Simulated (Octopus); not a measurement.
Crystal: LiO.

```
O Li
1.0
     2.53812    0.00000    0.00000
     0.00000    2.53812    0.00000
     0.00000    0.00000    2.53812
O Li
1 1
Cartesian
  0.0000 0.0000 0.0000
  1.2691 1.2691 1.2691
```

The cell comes from a database or a generator and needn't be the stable form of this composition.

| Quantity | Value |
| --- | --- |
| Program | Octopus 16.4 |
| Task | single point |
| Functional | PBEsol |
| Potentials or basis | pseudodojo_pbesol (PseudoDojo 0.4, PBEsol) |
| Grid spacing | 0.115 Å |
| k mesh | 10 × 10 × 10 |
| Occupations | fermi-dirac, width 0.05 eV |
| Spin | no spin polarisation |

On this cell: largest force zero by symmetry; band gap on the k mesh none (metal or under the smearing width).

The same run follows on a disturbed copy (atoms moved at random, drawn with an rms of 0.05 Å):

```
O Li
1.0
     2.53812    0.00000    0.00000
     0.00000    2.53812    0.00000
     0.00000    0.00000    2.53812
O Li
1 1
Direct
  0.99452 0.00908 0.99971
  0.48069 0.49336 0.50231
```

What changes?

The energy (extrapolated to zero smearing) moves by -0.0 meV/atom; largest force 0.061 eV/Å; band gap on the k mesh none (metal or under the smearing width).

Forces in eV/Å, atoms in the order of the input:
```
O   -0.044 -0.042  0.008
Li   0.044  0.042 -0.008
```

Caveats: an odd number of electrons without spin polarisation forces a metal; a magnetic or distorted state may lie lower.

Run times: of two timed runs behind this (PBEsol single point; inputs of 2 atoms), the shorter needed 1.7 min of wall time and the longer 15 min, on one thread of Arm Neoverse V2. Launch command: `OMP_NUM_THREADS=1 octopus > out.log`. The hosts were shared with other jobs, which can slow a run.
